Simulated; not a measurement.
The calculation used DFT PBE, scalar-relativistic, plane waves, PAW. All cells share a 420 eV cutoff and Γ-centred k meshes spaced at most about 0.3 Å⁻¹ (about 0.25 or finer for metals, 2π included). No spin polarisation.

Temperature and zero-point effects are left out.

Question: Which of these relaxed structures of ReP3 is the lowest in energy?
A. Space group P6/mmm (No. 191), hexagonal, a = 5.210 Å, c = 2.473 Å. Around Re lie 2 Re at 2.47 Å and 6 P at 2.60 Å; P is surrounded by 6 P at 2.47–2.60 Å and 2 Re at 2.60 Å.
B. Space group P-6m2 (No. 187), hexagonal, a = 3.168 Å, c = 6.640 Å. Re has 6 P at 2.46 Å; P on a site of symmetry -6m2 is surrounded by 6 P at 2.48 Å; P on a site of symmetry 3m is surrounded by 3 Re at 2.46 Å and 3 P at 2.48 Å.
C. Space group Fm-3m (No. 225), cubic, a = 6.001 Å. Re has 8 P at 2.60 Å and 6 P at 3.00 Å; P on a site of symmetry m-3m is surrounded by 8 P at 2.60 Å and 6 Re at 3.00 Å; P on a site of symmetry -43m is surrounded by 4 P at 2.60 Å, 4 Re at 2.60 Å and 6 P at 3.00 Å.

Answer: B. The next of these, C, lies 0.30 eV/atom higher. Forms: B P-6m2; C BiF3 (D0_3) type, Fm-3m; A P6/mmm. Counting P atoms around Re (those within 1.25 times the shortest such distance or 1.15 times the sum of covalent radii; a plus sign parts nearer from farther groups): B has Re 6; C has Re 8+6; A has Re 6. All come from invented guesses. The lowest form computed isn't among them: it has space group Pnma (No. 62), 15.7 Å³/atom, is reached from a Materials Project cell and lies 0.49 eV/atom below the best shown. Even the lowest of the cells shown lies +0.13 eV/atom against the elements.

Spin–orbit coupling, which can matter for Re, is left out. Cells relaxed within their symmetry can be saddle points. Some structure types and database cells were kept out of the candidates from the start, so a known form may be missing.
